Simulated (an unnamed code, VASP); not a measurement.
This is a calculation of GeSe2 for the unnamed code.

input.yaml

```yaml
crystal:
  lattice:
    - [-2.9683150457, 2.9683150457, 4.7856540259]
    - [2.9683150457, -2.9683150457, 4.7856540259]
    - [2.9683150457, 2.9683150457, -4.7856540259]
  atoms:
    - { symbol: Se, position: [0.11295678, 0.125, 0.48795678] }
    - { symbol: Se, position: [0.875, 0.36295678, 0.98795678] }
    - { symbol: Se, position: [0.375, 0.88704322, 0.01204322] }
    - { symbol: Se, position: [0.63704322, 0.625, 0.51204322] }
    - { symbol: Ge, position: [0.0, 0.0, 0.0] }
    - { symbol: Ge, position: [0.75, 0.25, 0.5] }
hamiltonian:
  xc: pbe
  pseudopotentials: { kind: paw }
kpoints:
  mp_grid: { grid: [6, 6, 6] }
scf:
  occupations: { method: fermi_dirac, width: 0.05 }
output:
  forces: true
  stress: true
  eigenvalues: true
```

Potentials or basis: unnamed-code PAW.

Command:

```sh
$ dft run input.yaml --threads 2 --pin off --max-ram 5120MiB --backend cpu --events-out ev --progress --plain --runs-dir out
```

Problem. Set up the same calculation for VASP 6.6.1. Potentials there: VASP PAW PBE potentials, release 64 (Se, Ge_d).

Solution. As run (the cutoff follows the program's own potentials):

INCAR

```
PREC = Accurate
ENCUT = 520
EDIFF = 1E-7
ISMEAR = -1
SIGMA = 0.05
LREAL = False
LASPH = True
NELM = 80
ALGO = Normal
ISIF = 2
LWAVE = False
LCHARG = False
GGA = PE
NBANDS = 35
```

KPOINTS

```
regular mesh
0
Gamma
  6 6 6
```

File POSCAR:

```
GeSe2
1.0
   -2.9683150457      2.9683150457      4.7856540259
    2.9683150457     -2.9683150457      4.7856540259
    2.9683150457      2.9683150457     -4.7856540259
Se Ge
4 2
Direct
    0.1129567800      0.1250000000      0.4879567800
    0.8750000000      0.3629567800      0.9879567800
    0.3750000000      0.8870432200      0.0120432200
    0.6370432200      0.6250000000      0.5120432200
    0.0000000000      0.0000000000      0.0000000000
    0.7500000000      0.2500000000      0.5000000000
```

Potentials or basis: VASP PAW PBE potentials, release 64 (Se, Ge_d).

The run is started by

```console
$ cat potpaw_PBE.64/Se/POTCAR potpaw_PBE.64/Ge_d/POTCAR > POTCAR
$ mpirun -np 1 vasp_std > vasp.out
```

Both were run:

|  | VASP | unnamed code | unnamed code less VASP |
| --- | --- | --- | --- |
| gap on the k mesh at the Fermi level (eV) | 1.67 | 1.66 | -0.004 |
| least direct gap on the mesh (eV) | 1.81 | 1.81 | +0.002 |
| pressure (GPa) | 2.1 | 2.1 | -0.07 |
| largest component of the traceless stress (GPa) | 0.37 | 0.35 | -0.020 |
| rms of the force components (eV/Å) | 0.145 | 0.138 | -0.0071 |

Atom by atom the forces differ by 0.007 eV/Å (rms over components). With one functional, cell and mesh, what is left measures potentials, basis and numerics. The two sets of potentials don't hold the same shells in valence.

A k mesh can miss the band edges.

Cost of the runs:

- unnamed code: 13 s of wall time on 2 threads of an Intel Xeon at 2.7 GHz, started by `dft run input.yaml --threads 2 --pin off --max-ram 5120MiB --backend cpu --events-out ev --progress --plain --runs-dir out`.

Each time is that of a single run on a host shared with other jobs, which can slow it. A run may also have computed things that aren't shown. The unnamed code was a development build.
